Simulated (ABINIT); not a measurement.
## AlRh in ABINIT: the effect of functional

The system is AlRh.

```
CELL_PARAMETERS angstrom
2.97732 0.00000 0.00000
0.00000 2.97732 0.00000
0.00000 0.00000 2.97732
ATOMIC_POSITIONS crystal
Rh 0.50000 0.50000 0.50000
Al 0.00000 0.00000 0.00000
```

The cell comes from a database or a generator and needn't be the stable form of this composition.

Alike in all runs:

```yaml
Program: ABINIT 10.8.3 (patched build)
Task: equation of state
k_mesh: 9 × 9 × 9
Occupations: fermi-dirac, width 0.05 eV
Spin: no spin polarisation
```

Question: One run gave: V0 of scaled cells 12.82 Å³/atom; B0 226 GPa. Which functional did it use?
A. PBEsol
B. LDA
C. r2SCAN

Answer: B.

```tsv
functional	potentials or basis	cutoff	V0 of scaled cells (Å³/atom)	B0 (GPa)
LDA	JTH PAW LDA v2.0	435 eV	12.82	226
PBEsol	JTH PAW PBE v2.0	435 eV	13.16	212
r2SCAN	JTH PAW PBE v2.0	517 eV	13.25	211
```

Caveats: pressures at fixed basis lie under the slope of the energies; the PAW data sets were made with another functional, which shifts forces and pressure a little (some runs).

Wall times with 2 atoms in the input: LDA equation of state, 38 s; PBEsol equation of state, 68 s; r2SCAN equation of state, 3.1 min. They ran on one thread of Arm Neoverse V2. Launch command: `abinit run.abi > log 2>&1`. This isn't a like-for-like benchmark. The hosts were shared with other jobs, which can slow a run.
